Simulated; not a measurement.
LiBe: what symmetry allows forces and stress to be

```xyz
2
Lattice="2.8112 0.0000 0.0000 0.0000 2.8112 0.0000 0.0000 0.0000 2.8112" Properties=species:S:1:pos:R:3 pbc="T T T"
Li    0.0000    0.2250    0.0000
Be    1.4056    1.4056    1.4056
```

Method: DFT PBE, scalar-relativistic, plane waves, PAW.

Cutoff 420 eV; k points 14×14×14 on the computed 2-atom cell (Γ-centred); Gaussian smearing, width 0.10 eV; no spin polarisation.

This distorted cell has space group P4mm, with 8 operations.

Question: Without a calculation: in which directions can each atom feel a force?

Answer: A force must be left unchanged by every operation that keeps its atom in place, so it lies in the space that those operations leave fixed. Atoms that the group maps onto each other feel forces of one size.
```csv
atom,site symmetry,operations at the site,equivalent to atom,allowed force (Cartesian)
Li1,4mm,8,1,"along (0.00, 1.00, 0.00)"
Be2,4mm,8,2,"along (0.00, 1.00, 0.00)"
```

That leaves 2 independent force components of 6, tied by 1 condition that the forces sum to zero, so 1 remains. A relaxation in this cell that keeps the symmetry moves the atoms in these directions alone.

Question: And the stress tensor?

Answer: It must be invariant under the point group, which leaves 2 independent components: yz, xz, xy vanish; xx = zz.

Question: Do the computed values obey this?

Answer: Yes. Forces (eV/Å):
```
Li1  0.000 -0.964  0.000
Be2  0.000  0.964  0.000
```

Stress (GPa, compression positive, xx yy zz yz xz xy): 2.34 -0.30 2.34 0.00 0.00 0.00. The program imposes the same operations on density, forces and stress, so this confirms the analysis and is no independent test of the calculation.

Run time: the PBE single point behind this (2 atoms in its input) took 11 s (wall time) on one thread (processor not recorded). The command was `dft run input.yaml --threads 1 --pin off --max-ram 1331MiB --backend cpu --events-out ev --progress --plain --runs-dir out`. The program was a development build.
